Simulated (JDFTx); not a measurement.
# NbRu (Pm-3m) in JDFTx: equation of state

Aim: energy against volume of NbRu in PBEsol, for its equilibrium volume and stiffness.

Program: JDFTx 1.7.0 (patched build). These are calculated values, not measurements. Logs are shortened: lines on timing, memory, paths and dates and some standing lists are left out, and cuts for length are marked. The log counts tension as positive stress, the text compression.

**1. Starting point**

It takes space group Pm-3m (No. 221, cubic). Conventional cell: a = 3.184 Å, b = 3.184 Å, c = 3.184 Å, α = 90.00°, β = 90.00°, γ = 90.00°. Ru (site symmetry m-3m) has 8 Nb at 2.76 Å as nearest neighbours. Around Nb (site symmetry m-3m) lie 8 Ru at 2.76 Å.

**2. Equation of state, PBEsol, 15.17 Å³/atom (volume scaled by 0.94)**

File NbRu.in:

```
lattice \
    5.8940598838     0.0000000000     0.0000000000 \
    0.0000000000     5.8940598838     0.0000000000 \
    0.0000000000     0.0000000000     5.8940598838
coords-type Lattice
ion Ru     0.5000000000     0.5000000000     0.5000000000 1
ion Nb     0.0000000000     0.0000000000     0.0000000000 1

ion-species pseudo/Ru.upf
ion-species pseudo/Nb.upf
elec-cutoff 42 336
elec-ex-corr gga-PBEsol
kpoint-folding 8 8 8
elec-smearing Fermi 0.0018374661
elec-n-bands 21
electronic-SCF nIterations 100 energyDiffThreshold 1e-09
electronic-minimize nIterations 30 energyDiffThreshold 1e-7
forces-output-coords Cartesian

dump-name run.$VAR
dump End Ecomponents EigStats BandEigs Kpoints Forces Stress
```

Potentials or basis: PseudoDojo-SR-PBEsol-0.4.1-standard with smoothed tails.

Launch:

```console
$ jdftx -c 1 -i NbRu.in -o NbRu.out
```

The log of the run:

```text
*************** JDFTx 1.7.0 (patched build) ***************

Input parsed successfully to the following command list (including defaults):
[... the input with its defaults ...]

---------- Setting up symmetries ----------

Found 48 point-group symmetries of the bravais lattice
Found 48 space-group symmetries with basis
Applied RMS atom displacement 0 bohrs to make symmetries exact.

---------- Initializing the Grid ----------
R =
[      5.89406            0            0  ]
[            0      5.89406            0  ]
[            0            0      5.89406  ]
unit cell volume = 204.759
G =
[    1.06602          0          0  ]
[          0    1.06602          0  ]
[          0          0    1.06602  ]
Minimum fftbox size, Smin = [  52  52  52  ]
Chosen fftbox size, S = [  54  54  54  ]

---------- Initializing tighter grid for wavefunction operations ----------
R =
[      5.89406            0            0  ]
[            0      5.89406            0  ]
[            0            0      5.89406  ]
unit cell volume = 204.759
G =
[    1.06602          0          0  ]
[          0    1.06602          0  ]
[          0          0    1.06602  ]
Minimum fftbox size, Smin = [  36  36  36  ]
Chosen fftbox size, S = [  36  36  36  ]

---------- Exchange Correlation functional ----------
Initalized PBEsol GGA exchange.
Initalized PBEsol GGA correlation.

---------- Setting up pseudopotentials ----------
Width of ionic core gaussian charges (only for fluid interactions / plotting) set to 0

Reading pseudopotential file 'pseudo/Ru.upf':
  'Ru' pseudopotential, 'PBESOL' functional
  Generated using ONCVPSP code by D. R. Hamann
  16 valence electrons, 4 orbitals, 6 projectors, 1001 radial grid points, with lMax = 2
    4S    l: 0   occupation:  2.0   eigenvalue: -2.804534
    4P    l: 1   occupation:  6.0   eigenvalue: -1.704433
    4D    l: 2   occupation:  7.0   eigenvalue: -0.191717
    5S    l: 0   occupation:  1.0   eigenvalue: -0.156874
  Core radius for overlap checks: 1.34 bohrs.

Reading pseudopotential file 'pseudo/Nb.upf':
  'Nb' pseudopotential, 'PBESOL' functional
  Generated using ONCVPSP code by D. R. Hamann
  13 valence electrons, 4 orbitals, 6 projectors, 1001 radial grid points, with lMax = 2
    4S    l: 0   occupation:  2.0   eigenvalue: -2.144371
    4P    l: 1   occupation:  6.0   eigenvalue: -1.267571
    4D    l: 2   occupation:  4.0   eigenvalue: -0.112300
    5S    l: 0   occupation:  1.0   eigenvalue: -0.147497
  Core radius for overlap checks: 1.37 bohrs.

Initialized 2 species with 2 total atoms.

Folded 1 k-points by 8x8x8 to 512 k-points.

---------- Setting up k-points, bands, fillings ----------
Reduced to 35 k-points under symmetry.
Computing the number of bands and number of electrons
Calculating initial fillings.
nElectrons:  29.000000   nBands: 21   nStates: 35

----- Setting up reduced wavefunction bases (one per k-point) -----
average nbasis = 2662.736 , ideal nbasis = 2662.022

---------- Setting up ewald sum ----------
Optimum gaussian width for ewald sums = 2.094850 bohr.
Real space sum over 1331 unit cells with max indices [  5  5  5  ]
Reciprocal space sum over 2197 terms with max indices [  6  6  6  ]

---------- Allocating electronic variables ----------
Initializing wave functions:  linear combination of atomic orbitals
Note: number of bands (21) exceeds available atomic orbitals (20)
Ru pseudo-atom occupations:   s ( 2 0 )  p ( 6 )  d ( 8 )
Nb pseudo-atom occupations:   s ( 2 2 )  p ( 6 )  d ( 3 )
	FillingsUpdate:  mu: +1.083129073  nElectrons: 29.000000
LCAOMinimize: Iter:   0  F: -147.9404971505094011  |grad|_K:  4.779e-02  alpha:  1.000e+00
	FillingsUpdate:  mu: +1.087897215  nElectrons: 29.000000
LCAOMinimize: Iter:   1  F: -149.9556800543845156  |grad|_K:  1.569e-02  alpha:  5.061e-01  linmin:  1.331e-01  cgtest: -2.996e+00
LCAOMinimize: 	Bad step direction: g.d > 0.
[... 31 lines of inner loops ...]
LCAOMinimize: 	Predicted alpha/alphaT>3.000000, increasing alphaT to 3.366711e-01.
	FillingsUpdate:  mu: +0.840105095  nElectrons: 29.000000
LCAOMinimize: Iter:  12  F: -152.6862282976850906  |grad|_K:  1.496e-06  alpha:  8.569e-01  linmin: -2.602e-04  cgtest:  3.458e-03
LCAOMinimize: Converged (|Delta F|<1.000000e-06 for 2 iters).

-------- Electronic minimization -----------
Will mix electronic density at each iteration.
	FillingsUpdate:  mu: +0.840105095  nElectrons: 29.000000
	FillingsUpdate:  mu: +0.832548809  nElectrons: 29.000000
SCF: Cycle:  0   F: -152.736979075199713   dF: -5.075e-02   |Residual|: 1.462e-01   |deigs|: 9.154e-02
	FillingsUpdate:  mu: +0.810267086  nElectrons: 29.000000
SCF: Cycle:  1   F: -152.670922678599595   dF: +6.606e-02   |Residual|: 1.647e-01   |deigs|: 3.029e-02
	FillingsUpdate:  mu: +0.818692901  nElectrons: 29.000000
SCF: Cycle:  2   F: -152.760768630864789   dF: -8.985e-02   |Residual|: 6.056e-02   |deigs|: 2.006e-02
	FillingsUpdate:  mu: +0.812897989  nElectrons: 29.000000
SCF: Cycle:  3   F: -152.768743388967380   dF: -7.975e-03   |Residual|: 9.289e-03   |deigs|: 7.553e-03
	FillingsUpdate:  mu: +0.813646442  nElectrons: 29.000000
SCF: Cycle:  4   F: -152.768772263380299   dF: -2.887e-05   |Residual|: 4.638e-03   |deigs|: 1.155e-03
	FillingsUpdate:  mu: +0.813352252  nElectrons: 29.000000
SCF: Cycle:  5   F: -152.768832834213725   dF: -6.057e-05   |Residual|: 5.406e-04   |deigs|: 4.179e-04
	FillingsUpdate:  mu: +0.813215978  nElectrons: 29.000000
SCF: Cycle:  6   F: -152.768831995422261   dF: +8.388e-07   |Residual|: 8.237e-04   |deigs|: 1.859e-04
	FillingsUpdate:  mu: +0.813307607  nElectrons: 29.000000
SCF: Cycle:  7   F: -152.768833411844497   dF: -1.416e-06   |Residual|: 8.913e-05   |deigs|: 1.213e-04
	FillingsUpdate:  mu: +0.813307469  nElectrons: 29.000000
SCF: Cycle:  8   F: -152.768833429017633   dF: -1.717e-08   |Residual|: 5.702e-05   |deigs|: 2.692e-06
	FillingsUpdate:  mu: +0.813302985  nElectrons: 29.000000
SCF: Cycle:  9   F: -152.768833437948217   dF: -8.931e-09   |Residual|: 3.213e-05   |deigs|: 7.322e-06
	FillingsUpdate:  mu: +0.813304285  nElectrons: 29.000000
SCF: Cycle: 10   F: -152.768833441224473   dF: -3.276e-09   |Residual|: 8.502e-06   |deigs|: 2.262e-06
	FillingsUpdate:  mu: +0.813304157  nElectrons: 29.000000
SCF: Cycle: 11   F: -152.768833441529409   dF: -3.049e-10   |Residual|: 2.985e-06   |deigs|: 1.004e-06
	FillingsUpdate:  mu: +0.813303786  nElectrons: 29.000000
SCF: Cycle: 12   F: -152.768833441586935   dF: -5.753e-11   |Residual|: 1.269e-06   |deigs|: 9.584e-07
SCF: Converged (|Delta E|<1.000000e-09 for 2 iters).

Setting wave functions to eigenvectors of Hamiltonian

# Stress tensor in Cartesian coordinates [Eh/a0^3]:
[  -0.00019023            0            0  ]
[            0  -0.00019023            0  ]
[            0            0  -0.00019023  ]

# Ionic positions in lattice coordinates:
ion Ru   0.500000000000000   0.500000000000000   0.500000000000000 1
ion Nb   0.000000000000000   0.000000000000000   0.000000000000000 1

# Forces in Cartesian coordinates:
force Ru  -0.000000000000000  -0.000000000000000  -0.000000000000000 1
force Nb  -0.000000000000000   0.000000000000000  -0.000000000000000 1

# Energy components:
   Eewald =     -130.5939219028092566
       EH =       22.6240966572160680
     Eloc =      -91.5600160208236105
      Enl =       15.4494161055275505
      Exc =      -30.0071808083812144
 Exc_core =       10.5176944040618618
       KE =       50.8021617307136850
-------------------------------------
     Etot =     -152.7677498344948788
       TS =        0.0010836070920559
-------------------------------------
        F =     -152.7688334415869349

IonicMinimize: Iter:   0  F: -152.768833441586935  |grad|_K:       -nan
IonicMinimize: None of the convergence criteria satisfied after 0 iterations.

#--- Lowdin population analysis ---
# oxidation-state Ru +0.041
# oxidation-state Nb +0.107

Dumping 'run.eigStats' ...
	eMin: -1.874257 at state 0 ( [ +0.000000 +0.000000 +0.000000 ] spin 0 )
	HOMO: +0.812603 at state 13 ( [ +0.000000 +0.375000 +0.500000 ] spin 0 )
	mu  : +0.813304
	LUMO: +0.813623 at state 21 ( [ +0.125000 +0.250000 +0.500000 ] spin 0 )
	eMax: +1.383961 at state 3 ( [ +0.000000 +0.000000 +0.375000 ] spin 0 )
	HOMO-LUMO gap: +0.001020
	Optical gap  : +0.002195 at state 13 ( [ +0.000000 +0.375000 +0.500000 ] spin 0 )
Done!
```

Run time: 43 s. Hardware: 1 thread of Intel Xeon 6975P-C (Granite Rapids), shared host; peak memory 0.13 GiB.

Results:

| Property | Result |
| --- | --- |
| Free energy | -4157.0517 eV |
| Pressure | 5.6 GPa |
| Band gap on the k mesh | none (metal or under the smearing width) |

**3. Equation of state, PBEsol, 15.49 Å³/atom (volume scaled by 0.96)**

Edit NbRu.in of step 2 so:

```diff
@@ -1,5 +1,5 @@
 lattice \
-    5.8940598838     0.0000000000     0.0000000000 \
-    0.0000000000     5.8940598838     0.0000000000 \
-    0.0000000000     0.0000000000     5.8940598838
+    5.9355687153     0.0000000000     0.0000000000 \
+    0.0000000000     5.9355687153     0.0000000000 \
+    0.0000000000     0.0000000000     5.9355687153
 coords-type Lattice
@@ -20,2 +20,2 @@
 dump-name run.$VAR
-dump End Ecomponents EigStats BandEigs Kpoints Forces Stress
+dump End Ecomponents EigStats BandEigs Kpoints Forces Stress ElecDensity Dtot KEdensity
```

Potentials or basis: PseudoDojo-SR-PBEsol-0.4.1-standard with smoothed tails.

Launch:

```console
$ jdftx -c 1 -i NbRu.in -o NbRu.out
```

It took 48 s on 1 thread of Intel Xeon 6975P-C (Granite Rapids), shared host; peak memory 0.14 GiB.

The run converged. Its results:

- Free energy: -4157.0631 eV
- Pressure: 0.1 GPa
- Band gap on the k mesh: none (metal or under the smearing width)

**4. Equation of state, PBEsol, 15.82 Å³/atom (volume scaled by 0.98)**

Edit NbRu.in of step 3 so:

```diff
@@ -1,5 +1,5 @@
 lattice \
-    5.9355687153     0.0000000000     0.0000000000 \
-    0.0000000000     5.9355687153     0.0000000000 \
-    0.0000000000     0.0000000000     5.9355687153
+    5.9765049655     0.0000000000     0.0000000000 \
+    0.0000000000     5.9765049655     0.0000000000 \
+    0.0000000000     0.0000000000     5.9765049655
 coords-type Lattice
```

Launch:

```console
$ jdftx -c 1 -i NbRu.in -o NbRu.out
```

It took 48 s on 1 thread of Intel Xeon 6975P-C (Granite Rapids), shared host; peak memory 0.14 GiB.

It converged, with:

| Quantity | Value |
| --- | --- |
| Free energy | -4157.0533 eV |
| Pressure | -4.9 GPa |
| Band gap on the k mesh | none (metal or under the smearing width) |

**5. Equation of state, PBEsol, 16.14 Å³/atom**

Edit NbRu.in of step 4 so:

```diff
@@ -1,5 +1,5 @@
 lattice \
-    5.9765049655     0.0000000000     0.0000000000 \
-    0.0000000000     5.9765049655     0.0000000000 \
-    0.0000000000     0.0000000000     5.9765049655
+    6.0168879808     0.0000000000     0.0000000000 \
+    0.0000000000     6.0168879808     0.0000000000 \
+    0.0000000000     0.0000000000     6.0168879808
 coords-type Lattice
```

Launch:

```console
$ jdftx -c 1 -i NbRu.in -o NbRu.out
```

It took 48 s on 1 thread of Intel Xeon 6975P-C (Granite Rapids), shared host; peak memory 0.14 GiB.

It converged, with:

| Item | Value |
| --- | --- |
| Free energy | -4157.0244 eV |
| Pressure | -9.4 GPa |
| Band gap on the k mesh | none (metal or under the smearing width) |

**6. Equation of state, PBEsol, 16.46 Å³/atom (volume scaled by 1.02)**

Edit NbRu.in of step 5 so:

```diff
@@ -1,5 +1,5 @@
 lattice \
-    6.0168879808     0.0000000000     0.0000000000 \
-    0.0000000000     6.0168879808     0.0000000000 \
-    0.0000000000     0.0000000000     6.0168879808
+    6.0567360823     0.0000000000     0.0000000000 \
+    0.0000000000     6.0567360823     0.0000000000 \
+    0.0000000000     0.0000000000     6.0567360823
 coords-type Lattice
```

Potentials or basis: PseudoDojo-SR-PBEsol-0.4.1-standard with smoothed tails.

Launch:

```console
$ jdftx -c 1 -i NbRu.in -o NbRu.out
```

Run time: 47 s. Hardware: 1 thread of Intel Xeon 6975P-C (Granite Rapids), shared host; peak memory 0.14 GiB.

It converged, with:

- Free energy: -4156.9786 eV
- Pressure: -13.4 GPa
- Band gap on the k mesh: none (metal or under the smearing width)

**7. Equation of state, PBEsol, 16.79 Å³/atom (volume scaled by 1.04)**

Edit NbRu.in of step 6 so:

```diff
@@ -1,5 +1,5 @@
 lattice \
-    6.0567360823     0.0000000000     0.0000000000 \
-    0.0000000000     6.0567360823     0.0000000000 \
-    0.0000000000     0.0000000000     6.0567360823
+    6.0960666396     0.0000000000     0.0000000000 \
+    0.0000000000     6.0960666396     0.0000000000 \
+    0.0000000000     0.0000000000     6.0960666396
 coords-type Lattice
```

Launch:

```console
$ jdftx -c 1 -i NbRu.in -o NbRu.out
```

Wall time 50 s (1 thread of Intel Xeon 6975P-C (Granite Rapids), shared host); peak memory 0.15 GiB.

Results (log left out):

```
Free energy            : -4156.9175 eV
Pressure               : -16.9 GPa
Band gap on the k mesh : none (metal or under the smearing width)
```

**8. Equation of state, PBEsol, 17.11 Å³/atom (volume scaled by 1.06)**

Edit NbRu.in of step 7 so:

```diff
@@ -1,5 +1,5 @@
 lattice \
-    6.0960666396     0.0000000000     0.0000000000 \
-    0.0000000000     6.0960666396     0.0000000000 \
-    0.0000000000     0.0000000000     6.0960666396
+    6.1348961363     0.0000000000     0.0000000000 \
+    0.0000000000     6.1348961363     0.0000000000 \
+    0.0000000000     0.0000000000     6.1348961363
 coords-type Lattice
```

Launch:

```console
$ jdftx -c 1 -i NbRu.in -o NbRu.out
```

Wall time 49 s (1 thread of Intel Xeon 6975P-C (Granite Rapids), shared host); peak memory 0.15 GiB.

Results (log left out):

| Quantity | Value |
| --- | --- |
| Free energy | -4156.8428 eV |
| Pressure | -20.1 GPa |
| Band gap on the k mesh | none (metal or under the smearing width) |

**9. Equation of state, PBEsol**

Potentials or basis: PseudoDojo-SR-PBEsol-0.4.1-standard with smoothed tails.

This step only gathers the single runs of the series.

What came out:

```yaml
Equilibrium_volume: 15.50 Å³/atom
Bulk_modulus: 252 GPa
Pressure_derivative_of_the_bulk_modulus: 4.3
```

Energy against volume, from the lowest point:
| volume (Å³/atom) | energy (meV/atom) |
| --- | --- |
| 15.171 | 5.67 |
| 15.494 | 0.00 |
| 15.817 | 4.91 |
| 16.139 | 19.31 |
| 16.462 | 42.23 |
| 16.785 | 72.77 |
| 17.108 | 110.11 |
